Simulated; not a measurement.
# AlAs (F-43m): a series of runs

The runs below take AlAs through relaxation of cell and atoms, with LDA, PBEsol.

Everything below comes from runs of the program. Logs are shortened: lines on timing, memory, paths and dates and some standing lists are left out, and cuts for length are marked.

## Step 1: The crystal as given

It takes space group F-43m (No. 216, cubic). Conventional cell: a = 5.661 Å, b = 5.661 Å, c = 5.661 Å, α = 90.00°, β = 90.00°, γ = 90.00°. As (site symmetry -43m) has 4 Al at 2.45 Å as nearest neighbours. Around Al (site symmetry -43m) lie 4 As at 2.45 Å.

## Step 2: Relaxation of cell and atoms, LDA

Input file input.yaml:

```yaml
crystal:
  lattice:
    - [0.0, 2.8304, 2.8304]
    - [2.8304, 0.0, 2.8304]
    - [2.8304, 2.8304, 0.0]
  atoms:
    - { symbol: As, position: [0.75, 0.75, 0.75] }
    - { symbol: Al, position: [0.0, 0.0, 0.0] }
hamiltonian:
  xc: lda
  pseudopotentials: { kind: paw }
kpoints:
  mp_grid: { grid: [8, 8, 8] }
scf:
  occupations: { method: fermi_dirac, width: 0.05 }
output:
  forces: true
  stress: true
relax:
  f_tol: 0.01
  max_steps: 40
  cell: { stress_tol: 0.05 }
```

Potentials or basis: built-in PAW.

Run with:

```sh
dft run input.yaml --threads 2 --pin off --max-ram 5632MiB --backend cpu --events-out ev --progress --plain --runs-dir out
```

Standard output:

```text
Warning: RAYON_NUM_THREADS=2 ignored (pool sized by the plan → 2); use --threads N
Engine: dft, x86_64-unknown-linux-gnu
Pseudopotentials: kind: paw
Pseudopotential: As, paw, valence charge 15, recommended cutoff 420 eV (normal), As.paw
Pseudopotential: Al, paw, valence charge 3, recommended cutoff 420 eV (normal), Al.paw
Functional definition: SPW92
  exchange = slater_x
  correlation = pw_c
Crystal: 2 atoms, lattice volume = 45.350 Å³
Basis set: ecut = 420 eV, 893 PW (Γ)
Bands: 13, of which v1, the nominal top of the filled ones, is band 9 counted from 1 (8 counted from 0)
Symmetry: 24 space group operations
Space group: F-43m (ITA 216), of the structure as read, at distance tolerance 3.6e-5 Å
k-points: 29 of 512 (time reversal used)
Non-local potential: As, projectors of the file, l = 0: 2, l = 1: 2, l = 2: 3, l = 3: 1
Non-local potential: Al, projectors of the file, l = 0: 2, l = 1: 2, l = 2: 1
PAW form: soft (Blöchl's): semilocal exchange-correlation on the pseudo side does not see the compensation charge
PAW frozen core: As, regenerated for the run's functional, and the local potential with it (the file was generated under x = pbe(κ = 0.804, μ = 0.2195149727645171), c = pbe(β = 0.06672455060314922))
PAW frozen core: Al, regenerated for the run's functional, and the local potential with it (the file was generated under x = pbe(κ = 0.804, μ = 0.2195149727645171), c = pbe(β = 0.06672455060314922))
PAW one-centre angular grid: As, 590 points (default); XC on 64 Gauss nodes
PAW one-centre angular grid: Al, 110 points (default); XC on 64 Gauss nodes
Initial density: superposition of atomic densities (neutral atoms: chi_scale 0, normalization atom), corrected by the library's trained network
Initial wavefunctions: pseudopotential atomic-orbital guess
Functional: x = slater, c = lda
SCF iter   1: F=—  HF=-5287.488198 eV  |F-HF|=—  |Δ(HF+E_count)|=         —  Δρ=4.00e-3  dr2=3.99e-3  ethr=1.77e-3  ⟨swp⟩=5.4  Hψ=2260  notcnv=0
preconditioner: auto → none  [insulator: Δε(μ)=1.341 eV  Ē_g=9.857 eV  σ=0.050 eV  W_gap=1.00  n_scr=14 (ndim 8)  ℏωp=15.6 eV  f_vac=0.006  D(μ)=0.00/eV (n_scr^D=0)  ε∞_Penn≈3.5]
SCF iter   2: F=—  HF=-5287.487131 eV  |F-HF|=—  |Δ(HF+E_count)|=   1.07e-3  Δρ=2.01e-3  dr2=8.72e-4  ethr=2.22e-5  ⟨swp⟩=1.3  Hψ=635  notcnv=0
SCF iter   3: F=—  HF=-5287.487025 eV  |F-HF|=—  |Δ(HF+E_count)|=   1.06e-4  Δρ=2.07e-4  dr2=3.01e-5  ethr=4.85e-6  ⟨swp⟩=1.0  Hψ=377  notcnv=0
SCF iter   4: F=—  HF=-5287.487017 eV  |F-HF|=—  |Δ(HF+E_count)|=   7.61e-6  Δρ=2.94e-5  dr2=3.07e-7  ethr=1.67e-7  ⟨swp⟩=2.0  Hψ=465  notcnv=0
SCF iter   5: F=—  HF=-5287.487017 eV  |F-HF|=—  |Δ(HF+E_count)|=   1.03e-7  Δρ=9.50e-6  dr2=4.88e-8  ethr=1.70e-9  ⟨swp⟩=2.0  Hψ=638  notcnv=0
SCF iter   6: F=-5287.487017 eV  HF=-5287.487017 eV  |F-HF|=1.19e-8  |Δ(HF+E_count)|=   9.49e-8  Δρ=2.88e-6  dr2=4.32e-9  ethr=2.71e-10  ⟨swp⟩=4.0  Hψ=1143  notcnv=0
SCF 1 converged in 6 iterations: F = -5287.487017 eV  dr2 = 4.32e-9
relax step   1: F+E_penalty+E_count = -5287.48701721 eV  Δ(F+E_penalty+E_count) = +0.000e0 eV  max|allowed force component| = 1.180e-16 eV/Å  Δτ_max = 0.0000 Å  P = -1.229 GPa  Ω = 45.350 Å³  (6 SCF iters, dr2 threshold 1.00e-7 eV, accepted)
Crystal: 2 atoms, lattice volume = 44.691 Å³
Initial density: handed on by an earlier stage of this run
Initial wavefunctions: those handed on with the density
iter 1 solved again at ethr=2.09e-6 eV; its pass at ethr=3.10e-3 eV (dr2=3.76e-4 eV) is discarded
SCF iter   1: F=—  HF=-5287.490188 eV  |F-HF|=—  |Δ(HF+E_count)|=         —  Δρ=7.13e-4  dr2=3.57e-4  ethr=2.09e-6  ⟨swp⟩=2.3  Hψ=2549  notcnv=0
preconditioner: auto → none  [insulator: Δε(μ)=1.339 eV  Ē_g=9.945 eV  σ=0.050 eV  W_gap=1.00  n_scr=14 (ndim 8)  ℏωp=15.7 eV  f_vac=0.001  D(μ)=0.00/eV (n_scr^D=0)  ε∞_Penn≈3.5]
SCF iter   2: F=—  HF=-5287.490060 eV  |F-HF|=—  |Δ(HF+E_count)|=   1.28e-4  Δρ=2.76e-4  dr2=3.61e-5  ethr=1.98e-6  ⟨swp⟩=2.0  Hψ=462  notcnv=0
SCF iter   3: F=—  HF=-5287.490046 eV  |F-HF|=—  |Δ(HF+E_count)|=   1.39e-5  Δρ=6.87e-5  dr2=3.24e-6  ethr=2.01e-7  ⟨swp⟩=2.2  Hψ=637  notcnv=0
SCF iter   4: F=-5287.490044 eV  HF=-5287.490044 eV  |F-HF|=4.09e-8  |Δ(HF+E_count)|=   1.73e-6  Δρ=2.22e-5  dr2=1.35e-7  ethr=1.11e-9  ⟨swp⟩=3.0  Hψ=1498  notcnv=0
SCF 2 converged in 4 iterations: F = -5287.490044 eV  dr2 = 1.35e-7
relax step   2: F+E_penalty+E_count = -5287.49004402 eV  Δ(F+E_penalty+E_count) = -3.027e-3 eV  max|allowed force component| = 4.069e-17 eV/Å  Δτ_max = 0.0000 Å  P = -0.163 GPa  Ω = 44.691 Å³  energy of the carried Pulay correction = +1.368e-4 eV  (4 SCF iters, dr2 threshold 2.00e-7 eV, accepted)
Crystal: 2 atoms, lattice volume = 44.592 Å³
iter 1 solved again at ethr=4.95e-8 eV; its pass at ethr=3.10e-3 eV (dr2=8.91e-6 eV) is discarded
SCF iter   1: F=—  HF=-5287.490117 eV  |F-HF|=—  |Δ(HF+E_count)|=         —  Δρ=1.14e-4  dr2=8.56e-6  ethr=4.95e-8  ⟨swp⟩=2.6  Hψ=2483  notcnv=0
preconditioner: auto → none  [insulator: Δε(μ)=1.325 eV  Ē_g=9.952 eV  σ=0.050 eV  W_gap=1.00  n_scr=14 (ndim 8)  ℏωp=15.7 eV  f_vac=0.001  D(μ)=0.00/eV (n_scr^D=0)  ε∞_Penn≈3.5]
SCF iter   2: F=—  HF=-5287.490114 eV  |F-HF|=—  |Δ(HF+E_count)|=   2.90e-6  Δρ=4.91e-5  dr2=1.03e-6  ethr=4.76e-8  ⟨swp⟩=2.3  Hψ=470  notcnv=0
SCF iter   3: F=—  HF=-5287.490114 eV  |F-HF|=—  |Δ(HF+E_count)|=   3.50e-7  Δρ=1.21e-5  dr2=1.00e-7  ethr=5.70e-9  ⟨swp⟩=2.3  Hψ=635  notcnv=0
SCF iter   4: F=-5287.490114 eV  HF=-5287.490114 eV  |F-HF|=8.18e-10  |Δ(HF+E_count)|=   5.48e-8  Δρ=3.66e-6  dr2=3.59e-9  ethr=3.69e-10  ⟨swp⟩=4.0  Hψ=1135  notcnv=0
SCF 3 converged in 4 iterations: F = -5287.490114 eV  dr2 = 3.59e-9
relax step   3: F+E_penalty+E_count = -5287.49011389 eV  Δ(F+E_penalty+E_count) = -6.986e-5 eV  max|allowed force component| = 4.358e-17 eV/Å  Δτ_max = 0.0000 Å  P = +0.004 GPa  Ω = 44.592 Å³  energy of the carried Pulay correction = +1.575e-4 eV  (4 SCF iters, dr2 threshold 6.64e-8 eV, accepted)
Initial wavefunctions: pseudopotential atomic-orbital guess (no wavefunctions were taken with the density)
iter 1 solved again at ethr=1.37e-7 eV; its pass at ethr=3.10e-3 eV (dr2=2.47e-5 eV) is discarded
SCF iter   1: F=—  HF=-5287.489961 eV  |F-HF|=—  |Δ(HF+E_count)|=         —  Δρ=1.16e-5  dr2=1.64e-8  ethr=1.37e-7  ⟨swp⟩=2.7  Hψ=3157  notcnv=0
preconditioner: auto → none  [insulator: Δε(μ)=1.323 eV  Ē_g=9.952 eV  σ=0.050 eV  W_gap=1.00  n_scr=14 (ndim 8)  ℏωp=15.7 eV  f_vac=0.001  D(μ)=0.00/eV (n_scr^D=0)  ε∞_Penn≈3.5]
SCF iter   2: F=—  HF=-5287.489962 eV  |F-HF|=—  |Δ(HF+E_count)|=   2.43e-7  Δρ=6.71e-6  dr2=7.91e-9  ethr=9.13e-11  ⟨swp⟩=2.1  Hψ=640  notcnv=0
SCF iter   3: F=—  HF=-5287.489962 eV  |F-HF|=—  |Δ(HF+E_count)|=   1.83e-9  Δρ=2.21e-6  dr2=8.78e-10  ethr=4.40e-11  ⟨swp⟩=2.0  Hψ=486  notcnv=0
SCF iter   4: F=—  HF=-5287.489962 eV  |F-HF|=—  |Δ(HF+E_count)|=  1.16e-10  Δρ=4.92e-7  dr2=2.92e-11  ethr=4.88e-12  ⟨swp⟩=2.0  Hψ=634  notcnv=0
SCF iter   5: F=-5287.489962 eV  HF=-5287.489962 eV  |F-HF|=2.73e-12  |Δ(HF+E_count)|=  2.55e-11  Δρ=5.07e-8  dr2=3.63e-13  ethr=1.00e-12  ⟨swp⟩=5.0  Hψ=1387  notcnv=0
SCF 4 converged in 5 iterations: F = -5287.489962 eV  dr2 = 3.63e-13
relax step   4: F+E_penalty+E_count = -5287.48996166 eV  Δ(F+E_penalty+E_count) = +1.522e-4 eV  max|allowed force component| = 5.237e-17 eV/Å  Δτ_max = 0.0000 Å  P = -0.000 GPa  Ω = 44.592 Å³  stress off target by 6.05e-5 GPa  SCF on the basis re-selected at this cell (its energy is not comparable with the rows above)  (5 SCF iters)
basis re-selected at this cell: Δ(F+E_penalty+E_count) = +1.522e-4 eV, ΔP = -0.005 GPa vs the last step (what re-selecting the basis moved, of the pressure what is left beyond the Pulay correction that the steps carried, after the strain that the cell walked since its last selection, with what the two solves' SCF thresholds leave and, on support functions, any second-order correction that the steps lacked; it is no measure of the basis error at this ecutwfc). This SCF's stress stands 6.05e-5 GPa from its target on what of the cell is left free (relax.cell.stress_tol is 5.00e-2 GPa) and its largest allowed force component is 5.24e-17 eV/Å (relax.f_tol is 1.00e-2 eV/Å): within both
SCF converged after 5 iterations
Free energy (F): -5287.489962 eV
Harris-Foulkes:  -5287.489962 eV  (|F-HF|=2.73e-12)
Internal energy: -5287.489962 eV  (E = F + TS)
E sigma→0 (E₀):  -5287.489962 eV
Entropy (-TS):   -0.000000 eV (-0.000 meV/atom)
Fermi energy:    6.975457 eV
--- Per-component energies (eV) ---
  E_band       = -269.466561
  E_kinetic    = 127.812559
  E_local      = -2109.428937  (includes V_loc(G=0)·N_el)
  E_nonlocal   = -654.075085
  E_hartree    = 1126.717862
  E_xc         = -118.630884
  E_vxc        = -109.351801  (∫ρ·V_xc dr)
  E_paw        = -2197.476215  (= ΣΔE_a)
  E_vpaw       = 222.140982  (= ΣTr[D̂ρ^β])
  E_aug_tail   = 0.000003  (compensation charges beyond the density's cutoff)
  E_ewald      = -1464.540212
  E_core_change = 2.130947  (= ΣΔE_core)
  E_smearing   = -0.000000  (= −TS)
  E_closure    = -0.000000  (closes the sum)
  Σ components = -5287.489962   (vs F -5287.489962, Δ=0.00e0)
--- Forces (eV/Å), atoms counted from 1 ---
  atom   1  As     0.00000000    -0.00000000    -0.00000000
  atom   2  Al    -0.00000000     0.00000000     0.00000000
  max |Σ_I F_I| component: 9.88e-17 eV/Å
--- Stress (GPa, compression-positive) ---
       -0.000061       0.000000       0.000000
        0.000000      -0.000061       0.000000
        0.000000       0.000000      -0.000061
  P = ⅓ Tr σ = -0.0001 GPa (-0.001 kbar)
--- Relaxed structure (3 steps of the walk, 3 accepted, 1 SCFs on fresh bases) ---
  F+E_penalty+E_count = -5287.48996166 eV   max|allowed force component| = 5.237e-17 eV/Å   (the final SCF, on the basis selected at the relaxed cell)
  cell:  # Å, volume = 44.5917 Å³
    - [4.649526980017227e-34, 2.8145444884523814, 2.8145444884523814]
    - [2.8145444884523814, 2.299286629844135e-33, 2.8145444884523814]
    - [2.8145444884523814, 2.8145444884523814, 1.8343339318424123e-33]
  atoms:
    - { symbol: As, position: [0.7499999999999999, 0.7499999999999999, 0.7499999999999999] }
    - { symbol: Al, position: [5.670370337488327e-34, -6.123999964487394e-34, -4.989925896989728e-34] }
```

It took 16 s on 2 threads of Intel Xeon at 2.50GHz (Skylake/Cascade Lake), shared host; peak memory 0.33 GiB.

Results:

```
Free energy                            : -5287.4900 eV
Relaxed volume                         : 22.30 Å³/atom
Relaxed cell                           : a = 3.980 Å, b = 3.980 Å, c = 3.980 Å, α = 60.00°, β = 60.00°, γ = 60.00°
Space group after relaxing (to 0.05 Å) : F-43m (No. 216)
Energy gained by relaxing              : 1.5 meV/atom
Ionic steps                            : 4
Pressure after relaxing                : 0.0 GPa
Band gap on the k mesh                 : 1.32 eV
```

The path:
| step | energy change (eV) | largest force (eV/Å) | volume (Å³) |
| --- | --- | --- | --- |
| 1 | 0.0000 | 0.0000 | 45.35 |
| 2 | -0.0030 | 0.0000 | 44.69 |
| 3 | -0.0031 | 0.0000 | 44.59 |
| 4 | -0.0029 | 0.0000 | 44.59 |

Final structure:
```
CELL_PARAMETERS angstrom
0.00000 2.81454 2.81454
2.81454 0.00000 2.81454
2.81454 2.81454 0.00000
ATOMIC_POSITIONS crystal
As 0.75000 0.75000 0.75000
Al 0.00000 0.00000 0.00000
```

Caveat: the plane-wave basis is chosen anew once the cell has moved, so the energies of steps on either side of that aren't comparable; the PAW data sets come from PBE, with cores solved anew for the run's functional, which leaves a small shift of forces and pressure.

## Step 3: Relaxation of cell and atoms, PBEsol

input.yaml, as its differences from that of step 2:

```diff
@@ -9,3 +9,3 @@
 hamiltonian:
-  xc: lda
+  xc: pbesol
   pseudopotentials: { kind: paw }
```

Potentials or basis: built-in PAW.

Run with:

```sh
dft run input.yaml --threads 2 --pin off --max-ram 5632MiB --backend cpu --events-out ev --progress --plain --runs-dir out
```

Standard output:

```text
Warning: RAYON_NUM_THREADS=2 ignored (pool sized by the plan → 2); use --threads N
[... 4 set-up lines as earlier in the session ...]
Functional definition: PBEsol
  exchange = pbesol_x
  correlation = pbesol_c
Crystal: 2 atoms, lattice volume = 45.350 Å³
Basis set: ecut = 420 eV, 893 PW (Γ), exchange–correlation on 54×54×54 points (8 copies of the dense FFT grid, shifted against one another)
Bands: 13, of which v1, the nominal top of the filled ones, is band 9 counted from 1 (8 counted from 0)
[... 2 set-up lines as earlier in the session ...]
k-points: 29 of 512 (time reversal used)
[... 9 set-up lines as earlier in the session ...]
Functional: x = pbesol(κ = 0.804, μ = 0.12345679012345678), c = pbesol(β = 0.046)
SCF iter   1: F=—  HF=-5338.443342 eV  |F-HF|=—  |Δ(HF+E_count)|=         —  Δρ=2.71e-3  dr2=5.87e-3  ethr=1.77e-3  ⟨swp⟩=5.4  Hψ=2262  notcnv=0
preconditioner: auto → none  [insulator: Δε(μ)=1.292 eV  Ē_g=9.858 eV  σ=0.050 eV  W_gap=1.00  n_scr=14 (ndim 8)  ℏωp=15.6 eV  f_vac=0.006  D(μ)=0.00/eV (n_scr^D=0)  ε∞_Penn≈3.5]
SCF iter   2: F=—  HF=-5338.441572 eV  |F-HF|=—  |Δ(HF+E_count)|=   1.77e-3  Δρ=1.10e-3  dr2=5.52e-4  ethr=3.26e-5  ⟨swp⟩=2.6  Hψ=840  notcnv=0
SCF iter   3: F=—  HF=-5338.441570 eV  |F-HF|=—  |Δ(HF+E_count)|=   1.40e-6  Δρ=3.51e-4  dr2=5.30e-5  ethr=3.07e-6  ⟨swp⟩=2.0  Hψ=493  notcnv=0
SCF iter   4: F=—  HF=-5338.441550 eV  |F-HF|=—  |Δ(HF+E_count)|=   2.03e-5  Δρ=8.08e-5  dr2=1.63e-6  ethr=2.95e-7  ⟨swp⟩=2.6  Hψ=582  notcnv=0
SCF iter   5: F=—  HF=-5338.441551 eV  |F-HF|=—  |Δ(HF+E_count)|=   7.85e-7  Δρ=1.00e-5  dr2=2.51e-8  ethr=9.05e-9  ⟨swp⟩=2.0  Hψ=619  notcnv=0
[... 28 lines left out ...]
SCF iter   2: F=—  HF=-5338.442105 eV  |F-HF|=—  |Δ(HF+E_count)|=   2.95e-5  Δρ=2.37e-6  dr2=7.84e-10  ethr=1.07e-11  ⟨swp⟩=2.7  Hψ=679  notcnv=0
SCF iter   3: F=—  HF=-5338.442105 eV  |F-HF|=—  |Δ(HF+E_count)|=   1.53e-9  Δρ=6.70e-7  dr2=5.24e-11  ethr=4.36e-12  ⟨swp⟩=2.1  Hψ=453  notcnv=0
SCF iter   4: F=-5338.442105 eV  HF=-5338.442105 eV  |F-HF|=9.09e-13  |Δ(HF+E_count)|=  1.68e-10  Δρ=7.18e-8  dr2=1.81e-12  ethr=1.00e-12  ⟨swp⟩=5.0  Hψ=1389  notcnv=0
SCF 4 converged in 4 iterations: F = -5338.442105 eV  dr2 = 1.81e-12
relax step   4: F+E_penalty+E_count = -5338.44210455 eV  Δ(F+E_penalty+E_count) = -5.382e-5 eV  max|allowed force component| = 2.396e-17 eV/Å  Δτ_max = 0.0000 Å  P = +0.003 GPa  Ω = 45.682 Å³  stress off target by 2.91e-3 GPa  SCF on the basis re-selected at this cell (its energy is not comparable with the rows above)  (4 SCF iters)
basis re-selected at this cell: Δ(F+E_penalty+E_count) = -5.382e-5 eV, ΔP = +0.002 GPa vs the last step (what re-selecting the basis moved, of the pressure what is left beyond the Pulay correction that the steps carried, after the strain that the cell walked since its last selection, with what the two solves' SCF thresholds leave and, on support functions, any second-order correction that the steps lacked; it is no measure of the basis error at this ecutwfc). This SCF's stress stands 2.91e-3 GPa from its target on what of the cell is left free (relax.cell.stress_tol is 5.00e-2 GPa) and its largest allowed force component is 2.40e-17 eV/Å (relax.f_tol is 1.00e-2 eV/Å): within both
SCF converged after 4 iterations
Free energy (F): -5338.442105 eV
Harris-Foulkes:  -5338.442105 eV  (|F-HF|=9.09e-13)
Internal energy: -5338.442105 eV  (E = F + TS)
E sigma→0 (E₀):  -5338.442105 eV
Entropy (-TS):   -0.000000 eV (-0.000 meV/atom)
Fermi energy:    6.872814 eV
--- Per-component energies (eV) ---
  E_band       = -269.802307
  E_kinetic    = 126.533377
  E_local      = -2121.635922  (includes V_loc(G=0)·N_el)
  E_nonlocal   = -657.652174
  E_hartree    = 1132.300258
  E_xc         = -117.929625
  E_vxc        = -108.268580  (∫ρ·V_xc dr)
  E_paw        = -2248.248276  (= ΣΔE_a)
  E_vpaw       = 226.620493  (= ΣTr[D̂ρ^β])
  E_aug_tail   = 0.000005  (compensation charges beyond the density's cutoff)
  E_ewald      = -1452.795315
  E_core_change = 0.985568  (= ΣΔE_core)
  E_smearing   = -0.000000  (= −TS)
  E_closure    = 0.000000  (closes the sum)
  Σ components = -5338.442105   (vs F -5338.442105, Δ=0.00e0)
--- Forces (eV/Å), atoms counted from 1 ---
  atom   1  As     0.00000000     0.00000000    -0.00000000
  atom   2  Al    -0.00000000     0.00000000     0.00000000
  max |Σ_I F_I| component: 4.46e-17 eV/Å
--- Stress (GPa, compression-positive) ---
        0.002915       0.000000       0.000000
       -0.000000       0.002915       0.000000
        0.000000       0.000000       0.002915
  P = ⅓ Tr σ = 0.0029 GPa (0.029 kbar)
--- Relaxed structure (3 steps of the walk, 3 accepted, 1 SCFs on fresh bases) ---
  F+E_penalty+E_count = -5338.44210455 eV   max|allowed force component| = 2.396e-17 eV/Å   (the final SCF, on the basis selected at the relaxed cell)
  cell:  # Å, volume = 45.6820 Å³
    - [1.1082434171547907e-33, 2.837298233329473, 2.837298233329473]
    - [2.837298233329473, 4.2291587873033405e-33, 2.837298233329473]
    - [2.837298233329473, 2.837298233329473, 3.503068272615718e-33]
  atoms:
    - { symbol: As, position: [0.75, 0.75, 0.75] }
    - { symbol: Al, position: [7.04543514432925e-34, -5.883009225144142e-34, -6.8186203308297175e-34] }
```

Run time: 15 s. Hardware: 2 threads of Intel Xeon at 2.50GHz (Skylake/Cascade Lake), shared host; peak memory 0.34 GiB.

What came out:

```yaml
Free_energy: -5338.4421 eV
Relaxed_volume: 22.84 Å³/atom
Relaxed_cell: a = 4.013 Å, b = 4.013 Å, c = 4.013 Å, α = 60.00°, β = 60.00°, γ = 60.00°
Space_group_after_relaxing_to_0.05_Å: F-43m (No. 216)
Energy_gained_by_relaxing: 0.3 meV/atom
Ionic_steps: 4
Pressure_after_relaxing: 0.0 GPa
Band_gap_on_the_k_mesh: 1.34 eV
```

Step by step:
| step | energy change (eV) | largest force (eV/Å) | volume (Å³) |
| --- | --- | --- | --- |
| 1 | 0.0000 | 0.0000 | 45.35 |
| 2 | -0.0005 | 0.0000 | 45.64 |
| 3 | -0.0005 | 0.0000 | 45.68 |
| 4 | -0.0006 | 0.0000 | 45.68 |

Final structure:
```yaml
crystal:
  lattice:
    - [0.00000, 2.83730, 2.83730]
    - [2.83730, 0.00000, 2.83730]
    - [2.83730, 2.83730, 0.00000]
  atoms:
    - { symbol: As, position: [0.75000, 0.75000, 0.75000] }
    - { symbol: Al, position: [0.00000, 0.00000, 0.00000] }
```

Caveat: the plane-wave basis is chosen anew once the cell has moved, so the energies of steps on either side of that aren't comparable; the PAW data sets come from PBE, with cores solved anew for the run's functional, which leaves a small shift of forces and pressure. Zero-point motion and thermal expansion aren't in these numbers.
